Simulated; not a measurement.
Set up this calculation, as the native input.

* Task: projected density of states
* Functional: RPBE
* Potentials or basis: built-in PAW
* Cutoff: 420 eV (not typed: the program's choice for these potentials)
* k mesh: 4 × 3 × 1
* Occupations: fermi-dirac, width 0.05 eV
* Spin: no spin polarisation
* Boundary along the surface normal: dipole_correction
* Miller: [1, 1, 0]
* Adsorbate: O2
* Bulk formula: Sb

Slab: Sb6O, a slab with vacuum.

```
CELL_PARAMETERS angstrom
6.32000 0.00000 0.00000
0.00000 8.93783 0.00000
0.00000 0.00000 23.70381
ATOMIC_POSITIONS crystal
Sb 0.00000 0.25000 0.33750
Sb 0.00000 0.75000 0.33750
Sb 0.50000 0.25000 0.33750
Sb 0.50000 0.75000 0.33750
Sb 0.00000 0.50000 0.43176
Sb 0.00000 0.00000 0.43176
Sb 0.50000 0.50000 0.43176
Sb 0.50000 0.00000 0.43176
Sb 0.00000 0.75000 0.52603
Sb 0.00000 0.25000 0.52603
Sb 0.50000 0.75000 0.52603
Sb 0.50000 0.25000 0.52603
O 0.25000 0.00000 0.57328
O 0.25000 0.00000 0.62538
```

The cell isn't the ideal one: O2 (upright) over a hollow site of the (1 1 0) slab of Sb, cut from the database cell, not relaxed.

One way to write it, as run:

input.yaml

```yaml
crystal:
  lattice:
    - [6.32, 0.0, 0.0]
    - [0.0, 8.9378297142, 0.0]
    - [0.0, 0.0, 23.7038148571]
  atoms:
    - { symbol: Sb, position: [0.0, 0.25, 0.3374984174] }
    - { symbol: Sb, position: [0.0, 0.75, 0.3374984174] }
    - { symbol: Sb, position: [0.5, 0.25, 0.3374984174] }
    - { symbol: Sb, position: [0.5, 0.75, 0.3374984174] }
    - { symbol: Sb, position: [0.0, 0.5, 0.4317641481] }
    - { symbol: Sb, position: [0.0, 0.0, 0.4317641481] }
    - { symbol: Sb, position: [0.5, 0.5, 0.4317641481] }
    - { symbol: Sb, position: [0.5, 0.0, 0.4317641481] }
    - { symbol: Sb, position: [0.0, 0.75, 0.5260298788] }
    - { symbol: Sb, position: [0.0, 0.25, 0.5260298788] }
    - { symbol: Sb, position: [0.5, 0.75, 0.5260298788] }
    - { symbol: Sb, position: [0.5, 0.25, 0.5260298788] }
    - { symbol: O, position: [0.25, 1.0, 0.5732796573] }
    - { symbol: O, position: [0.25, 1.0, 0.6253767567] }
hamiltonian:
  xc: rpbe
  pseudopotentials: { kind: paw }
kpoints:
  mp_grid: { grid: [4, 3, 1] }
scf:
  occupations: { method: fermi_dirac, width: 0.05 }
  n_extra_bands: 35
output:
  forces: true
  eigenvalues: true
  dos: { projected: true, de: 0.05, nscf_kmesh: { grid: [6, 5, 1] } }
  write_density: true
  write_potential: true
  elf: true
  volumetric_format: npy
efield:
  axis: 3
  dipole_correction: true
  ramp_width: 0.04
```

Potentials or basis: built-in PAW.

Command:

```bash
$ dft run input.yaml --threads 4 --pin off --max-ram 11264MiB --backend cpu --events-out ev --progress --plain --runs-dir out
```

Results of the run:

The largest force is 2.516 eV/Å, the band gap on the k mesh is none (metal or under the smearing width) and the density of states at the Fermi level is 9.70 states/eV per cell. The work function of the upper face is 5.08 eV, the work function of the lower face is 4.43 eV and the dipole across the slab is -0.205 e·Å.

Caveat: the PAW data sets come from PBE, with cores solved anew for the run's functional, which leaves a small shift of forces and pressure.

It took 120 s on 4 threads of Arm Neoverse V2 (shared host), peak memory 4.9 GiB.
